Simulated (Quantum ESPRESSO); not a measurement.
# CuO (P-1) in Quantum ESPRESSO: band structure with LDA

Aim: the band structure of CuO with LDA.

All numbers are computed with Quantum ESPRESSO 7.5; they aren't measurements. Logs are shortened: lines on timing, memory, paths and dates and some standing lists are left out, and cuts for length are marked.

### 1 The structure

The typed cell holds 4 atoms: a = 2.880 Å, b = 2.880 Å, c = 5.176 Å, α = 89.81°, β = 89.81°, γ = 89.22°.

The cell comes from a database or a generator and needn't be the stable form of this composition.

### 2 Band structure, LDA

Input file pw.in:

```
&CONTROL
  calculation = 'scf'
  prefix = 'pwscf'
  outdir = './tmp'
  pseudo_dir = './pseudo'
  tprnfor = .true.
  tstress = .true.
  disk_io = 'low'
/
&SYSTEM
  ibrav = 0
  celldm(1) = 8
  nat = 4
  ntyp = 2
  ecutwfc = 56
  ecutrho = 448
  nbnd = 34
  occupations = 'smearing'
  smearing = 'fd'
  degauss = 0.00367493
/
&ELECTRONS
  conv_thr = 8d-10
  electron_maxstep = 120
  mixing_beta = 0.5
/
ATOMIC_SPECIES
Cu    63.5460 cu_lda_v1.2.uspp.F.UPF
O     15.9990 o_lda_v1.2.uspp.F.UPF
CELL_PARAMETERS alat
  0.6801835246709   0.0000000000000   0.0000000000000
  0.0092296014442   0.6801312065874   0.0000000000000
  0.0041326860689   0.0040735174448   1.2227329268788
ATOMIC_POSITIONS crystal
Cu     0.0000000000    0.5000000000    0.0000000000
Cu     0.5000000000    0.0000000000    0.5000000000
O      0.9984239700    0.0016717800    0.7498871000
O      0.0015760300    0.9983282200    0.2501129000
K_POINTS automatic
9 9 5 0 0 0
```

Input file bands.in:

```
&CONTROL
  calculation = 'bands'
  prefix = 'pwscf'
  outdir = './tmp'
  pseudo_dir = './pseudo'
  disk_io = 'low'
  verbosity = 'high'
/
&SYSTEM
  ibrav = 0
  celldm(1) = 8
  nat = 4
  ntyp = 2
  ecutwfc = 56
  ecutrho = 448
  nbnd = 34
  occupations = 'smearing'
  smearing = 'fd'
  degauss = 0.00367493
/
&ELECTRONS
  conv_thr = 1d-08
  electron_maxstep = 120
  mixing_beta = 0.5
  diago_full_acc = .true.
  startingwfc = 'random'
/
ATOMIC_SPECIES
Cu    63.5460 cu_lda_v1.2.uspp.F.UPF
O     15.9990 o_lda_v1.2.uspp.F.UPF
CELL_PARAMETERS alat
  0.6801835246709   0.0000000000000   0.0000000000000
  0.0092296014442   0.6801312065874   0.0000000000000
  0.0041326860689   0.0040735174448   1.2227329268788
ATOMIC_POSITIONS crystal
Cu     0.0000000000    0.5000000000    0.0000000000
Cu     0.5000000000    0.0000000000    0.5000000000
O      0.9984239700    0.0016717800    0.7498871000
O      0.0015760300    0.9983282200    0.2501129000
K_POINTS crystal
60
 0.0000000000  0.0000000000  0.0000000000 1
 0.0555555556  0.0555555556  0.0000000000 1
 0.1111111111  0.1111111111  0.0000000000 1
 0.1666666667  0.1666666667  0.0000000000 1
 0.2222222222  0.2222222222  0.0000000000 1
 0.2777777778  0.2777777778  0.0000000000 1
 0.3333333333  0.3333333333  0.0000000000 1
 0.3888888889  0.3888888889  0.0000000000 1
 0.4444444444  0.4444444444  0.0000000000 1
 0.5000000000  0.5000000000  0.0000000000 1
 0.5003093515  0.5003093515  0.1646738522 1
 0.5006187031  0.5006187031  0.3293477045 1
 0.5009280546  0.5009280546  0.4940215567 1
 0.5000000000  0.5000000000  0.5000000000 1
 0.5075950467  0.4924049533  0.5000000000 1
 0.4924049533 -0.4924049533  0.5000000000 1
 0.4376932918 -0.4376932918  0.5000000000 1
 0.3829816303 -0.3829816303  0.5000000000 1
 0.3282699688 -0.3282699688  0.5000000000 1
 0.2735583074 -0.2735583074  0.5000000000 1
 0.2188466459 -0.2188466459  0.5000000000 1
 0.1641349844 -0.1641349844  0.5000000000 1
 0.1094233229 -0.1094233229  0.5000000000 1
 0.0547116615 -0.0547116615  0.5000000000 1
 0.0000000000  0.0000000000  0.5000000000 1
 0.0554524384  0.0554524384  0.5006642715 1
 0.1109048768  0.1109048768  0.5013285430 1
 0.1663573151  0.1663573151  0.5019928144 1
 0.2218097535  0.2218097535  0.5026570859 1
 0.2772621919  0.2772621919  0.5033213574 1
 0.3327146303  0.3327146303  0.5039856289 1
 0.3881670687  0.3881670687  0.5046499004 1
 0.4436195070  0.4436195070  0.5053141718 1
 0.4990719454  0.4990719454  0.5059784433 1
 0.5000000000  0.5000000000  0.0000000000 1
 0.5066808622  0.4933191378  0.0000000000 1
 0.4933191378 -0.4933191378  0.0000000000 1
 0.4385059003 -0.4385059003  0.0000000000 1
 0.3836926628 -0.3836926628  0.0000000000 1
 0.3288794252 -0.3288794252  0.0000000000 1
 0.2740661877 -0.2740661877  0.0000000000 1
 0.2192529502 -0.2192529502  0.0000000000 1
 0.1644397126 -0.1644397126  0.0000000000 1
 0.1096264751 -0.1096264751  0.0000000000 1
 0.0548132375 -0.0548132375  0.0000000000 1
 0.0000000000  0.0000000000  0.0000000000 1
 0.0833333333  0.0000000000  0.0000000000 1
 0.1666666667  0.0000000000  0.0000000000 1
 0.2500000000  0.0000000000  0.0000000000 1
 0.3333333333  0.0000000000  0.0000000000 1
 0.4166666667  0.0000000000  0.0000000000 1
 0.5000000000  0.0000000000  0.0000000000 1
 0.5000000000  0.0000000000  0.5000000000 1
 0.4285714286  0.0000000000  0.4285714286 1
 0.3571428571  0.0000000000  0.3571428571 1
 0.2857142857  0.0000000000  0.2857142857 1
 0.2142857143  0.0000000000  0.2142857143 1
 0.1428571429  0.0000000000  0.1428571429 1
 0.0714285714  0.0000000000  0.0714285714 1
 0.0000000000  0.0000000000  0.0000000000 1
```

Potentials or basis: GBRV 1.5 LDA.

Command:

```console
OMP_NUM_THREADS=1 pw.x -in pw.in > pw.out
OMP_NUM_THREADS=1 pw.x -in bands.in > bands.out
```

pw.out:

```text
This program is part of the open-source Quantum ESPRESSO suite
     for quantum simulation of materials; please cite
[... 9 lines left out ...]
     --------------------
     sticks:   dense  smooth     PW     G-vecs:    dense   smooth      PW
     Sum        1063     525    161                46397    16359    2755

     Using Slab Decomposition

     bravais-lattice index     =            0
     lattice parameter (alat)  =       8.0000  a.u.
     unit-cell volume          =     289.6146 (a.u.)^3
     number of atoms/cell      =            4
     number of atomic types    =            2
     number of electrons       =        50.00
     number of Kohn-Sham states=           34
     kinetic-energy cutoff     =      56.0000  Ry
     charge density cutoff     =     448.0000  Ry
     scf convergence threshold =      8.0E-10
     mixing beta               =       0.5000
     number of iterations used =            8  plain     mixing
     Exchange-correlation= SLA  PZ   NOGX NOGC
                           (   1   1   0   0   0   0   0)

     celldm(1)=   8.000000  celldm(2)=   0.000000  celldm(3)=   0.000000
     celldm(4)=   0.000000  celldm(5)=   0.000000  celldm(6)=   0.000000

     crystal axes: (cart. coord. in units of alat)
               a(1) = (   0.680184   0.000000   0.000000 )
               a(2) = (   0.009230   0.680131   0.000000 )
               a(3) = (   0.004133   0.004074   1.222733 )

     reciprocal axes: (cart. coord. in units 2 pi/alat)
               b(1) = (  1.470191 -0.019951 -0.004903 )
               b(2) = (  0.000000  1.470305 -0.004898 )
               b(3) = (  0.000000  0.000000  0.817840 )

     PseudoPot. # 1 for Cu read from file:
     cu_lda_v1.2.uspp.F.UPF
     Pseudo is Ultrasoft + core correction, Zval = 19.0
     Generated by new atomic code, or converted to UPF format
     Using radial grid of  867 points,  6 beta functions with:
                l(1) =   0
                l(2) =   0
                l(3) =   1
                l(4) =   1
                l(5) =   2
                l(6) =   2
     Q(r) pseudized with  8 coefficients,  rinner =    1.150   1.150   1.150
                                                       1.150   1.150

     PseudoPot. # 2 for O  read from file:
     o_lda_v1.2.uspp.F.UPF
     Pseudo is Ultrasoft + core correction, Zval =  6.0
     Generated by new atomic code, or converted to UPF format
     Using radial grid of  737 points,  5 beta functions with:
                l(1) =   0
                l(2) =   0
                l(3) =   1
                l(4) =   1
                l(5) =   2
     Q(r) pseudized with  8 coefficients,  rinner =    0.900   0.900   0.900
                                                       0.900   0.900

     atomic species   valence    mass     pseudopotential
     Cu               19.00    63.54600     Cu( 1.00)
     O                 6.00    15.99900     O ( 1.00)

      2 Sym. Ops., with inversion, found

   Cartesian axes

     site n.     atom                  positions (alat units)
         1        Cu     tau(   1) = (   0.0046148   0.3400656   0.0000000  )
         2        Cu     tau(   2) = (   0.3421581   0.0020368   0.6113665  )
         3        O      tau(   3) = (   0.6822260   0.0041917   0.9169116  )
         4        O      tau(   4) = (   0.0113198   0.6800130   0.3058213  )

     number of k points=   203  Fermi-Dirac smearing, width (Ry)=  0.0037

     Number of k-points >= 100: set verbosity='high' to print them.

     Dense  grid:    46397 G-vectors     FFT dimensions: (  40,  40,  72)

     Smooth grid:    16359 G-vectors     FFT dimensions: (  25,  25,  48)

     Check: negative core charge=   -0.000002

     Initial potential from superposition of free atoms

     starting charge      48.0000, renormalised to      50.0000
     Starting wfcs are   34 randomized atomic wfcs

     Self-consistent Calculation

     iteration #  1     ecut=    56.00 Ry     beta= 0.50
     Davidson diagonalization with overlap
     ethr =  1.00E-02,  avg # of iterations =  4.4

     total energy              =    -868.54713985 Ry
     estimated scf accuracy    <       5.52373008 Ry

     iteration #  2     ecut=    56.00 Ry     beta= 0.50
     Davidson diagonalization with overlap
     ethr =  1.00E-02,  avg # of iterations =  3.0

     total energy              =    -870.56896202 Ry
     estimated scf accuracy    <      10.11217538 Ry

     iteration #  3     ecut=    56.00 Ry     beta= 0.50
     Davidson diagonalization with overlap
     ethr =  1.00E-02,  avg # of iterations =  2.0

     total energy              =    -871.51809698 Ry
     estimated scf accuracy    <       0.47094535 Ry

     iteration #  4     ecut=    56.00 Ry     beta= 0.50
     Davidson diagonalization with overlap
     ethr =  9.42E-04,  avg # of iterations =  2.1

     total energy              =    -871.56377836 Ry
     estimated scf accuracy    <       0.06064121 Ry

     iteration #  5     ecut=    56.00 Ry     beta= 0.50
     Davidson diagonalization with overlap
     ethr =  1.21E-04,  avg # of iterations =  2.3

     total energy              =    -871.55941738 Ry
     estimated scf accuracy    <       0.03460398 Ry

     iteration #  6     ecut=    56.00 Ry     beta= 0.50
     Davidson diagonalization with overlap
     ethr =  6.92E-05,  avg # of iterations =  1.6

     total energy              =    -871.55870895 Ry
     estimated scf accuracy    <       0.01251419 Ry

     iteration #  7     ecut=    56.00 Ry     beta= 0.50
     Davidson diagonalization with overlap
     ethr =  2.50E-05,  avg # of iterations =  2.5

     total energy              =    -871.55754251 Ry
     estimated scf accuracy    <       0.00749880 Ry

     iteration #  8     ecut=    56.00 Ry     beta= 0.50
     Davidson diagonalization with overlap
     ethr =  1.50E-05,  avg # of iterations =  2.3

     total energy              =    -871.55829018 Ry
     estimated scf accuracy    <       0.00027375 Ry

     iteration #  9     ecut=    56.00 Ry     beta= 0.50
     Davidson diagonalization with overlap
     ethr =  5.48E-07,  avg # of iterations =  4.3

     total energy              =    -871.55835591 Ry
     estimated scf accuracy    <       0.00113791 Ry

     iteration # 10     ecut=    56.00 Ry     beta= 0.50
     Davidson diagonalization with overlap
     ethr =  5.48E-07,  avg # of iterations =  2.0

     total energy              =    -871.55835355 Ry
     estimated scf accuracy    <       0.00021993 Ry

     iteration # 11     ecut=    56.00 Ry     beta= 0.50
     Davidson diagonalization with overlap
     ethr =  4.40E-07,  avg # of iterations =  2.0

     total energy              =    -871.55837468 Ry
     estimated scf accuracy    <       0.00001009 Ry

     iteration # 12     ecut=    56.00 Ry     beta= 0.50
     Davidson diagonalization with overlap
     ethr =  2.02E-08,  avg # of iterations =  2.4

     total energy              =    -871.55837720 Ry
     estimated scf accuracy    <       0.00000030 Ry

     iteration # 13     ecut=    56.00 Ry     beta= 0.50
     Davidson diagonalization with overlap
     ethr =  6.04E-10,  avg # of iterations =  3.0

     total energy              =    -871.55837727 Ry
     estimated scf accuracy    <       0.00000002 Ry

     iteration # 14     ecut=    56.00 Ry     beta= 0.50
     Davidson diagonalization with overlap
     ethr =  4.56E-11,  avg # of iterations =  2.1

     total energy              =    -871.55837727 Ry
     estimated scf accuracy    <       0.00000001 Ry

     iteration # 15     ecut=    56.00 Ry     beta= 0.50
     Davidson diagonalization with overlap
     ethr =  2.24E-11,  avg # of iterations =  1.9

     total energy              =    -871.55837727 Ry
     estimated scf accuracy    <          1.8E-09 Ry

     iteration # 16     ecut=    56.00 Ry     beta= 0.50
     Davidson diagonalization with overlap
     ethr =  3.58E-12,  avg # of iterations =  2.0

     End of self-consistent calculation

     Number of k-points >= 100: set verbosity='high' to print the bands.

     the Fermi energy is    10.6198 ev

!    total energy              =    -871.55837727 Ry
     estimated scf accuracy    <          1.6E-11 Ry
     smearing contrib. (-TS)   =      -0.00141635 Ry
     internal energy E=F+TS    =    -871.55696092 Ry

     The total energy is F=E-TS. E is the sum of the following terms:
     one-electron contribution =    -647.25337803 Ry
     hartree contribution      =     348.14255552 Ry
     xc contribution           =     -90.61120822 Ry
     ewald contribution        =    -481.83493019 Ry

     convergence has been achieved in  16 iterations

     Forces acting on atoms (cartesian axes, Ry/au):

     atom    1 type  1   force =     0.00000000    0.00000000    0.00000000
     atom    2 type  1   force =     0.00000000    0.00000000    0.00000000
     atom    3 type  2   force =     0.00027025   -0.00032755    0.00035909
     atom    4 type  2   force =    -0.00027025    0.00032755   -0.00035909

     Total force =     0.000786     Total SCF correction =     0.000002

     Computing stress (Cartesian axis) and pressure

          total   stress  (Ry/bohr**3)                   (kbar)     P=      -76.25
  -0.00039664  -0.00000950  -0.00000211          -58.35       -1.40       -0.31
  -0.00000950  -0.00039900  -0.00000135           -1.40      -58.69       -0.20
  -0.00000211  -0.00000135  -0.00075929           -0.31       -0.20     -111.70

=------------------------------------------------------------------------------=
   JOB DONE.
=------------------------------------------------------------------------------=
```

Run time: 5.5 min. Hardware: 1 thread of Arm Neoverse V1, shared host; peak memory 0.41 GiB.

What came out:

```
Free energy            : -11858.1558 eV
Pressure               : -7.6 GPa
Largest force          : 0.014 eV/Å
Band gap on the k mesh : none (metal or under the smearing width)
```

Forces on the atoms (eV/Å):
```
Cu   0.000  0.000  0.000
Cu   0.000  0.000  0.000
O    0.007 -0.008  0.009
O   -0.007  0.008 -0.009
```

Levels at the corners of the path, in eV from the Fermi level:
```tsv
point	band 22	band 23	band 24	band 25	band 26	band 27	band 28	band 29
Γ	-2.46	-2.38	-2.09	0.68	0.71	1.46	6.06	7.22
Y	-2.41	-1.59	-1.20	-1.19	1.20	1.96	6.93	9.68
F	-2.05	-1.42	-1.42	-0.47	-0.42	3.79	3.87	10.58
L	-2.05	-1.42	-1.42	-0.45	-0.44	3.83	3.83	10.58
I	-2.05	-1.43	-1.42	-0.45	-0.44	3.83	3.83	10.58
I1	-2.05	-1.43	-1.42	-0.45	-0.44	3.83	3.83	10.58
Z	-2.42	-1.58	-1.58	0.10	0.10	3.52	3.53	11.39
F1	-2.05	-1.42	-1.42	-0.47	-0.42	3.79	3.87	10.58
Y	-2.41	-1.59	-1.20	-1.19	1.20	1.96	6.93	9.68
X1	-2.41	-1.59	-1.20	-1.20	1.20	1.97	6.93	9.68
X	-2.41	-1.59	-1.20	-1.20	1.20	1.97	6.93	9.68
Γ	-2.46	-2.38	-2.09	0.68	0.71	1.46	6.06	7.22
N	-1.99	-1.62	-1.55	0.24	0.47	3.30	5.93	6.49
M	-2.45	-2.09	-1.86	-0.10	0.70	4.08	5.85	8.22
Γ	-2.46	-2.38	-2.09	0.68	0.71	1.46	6.06	7.22
```

Caveat: the run has no spin polarisation; semilocal functionals often make such compounds metallic where correlation or magnetic order opens a gap, which also shifts bond lengths.
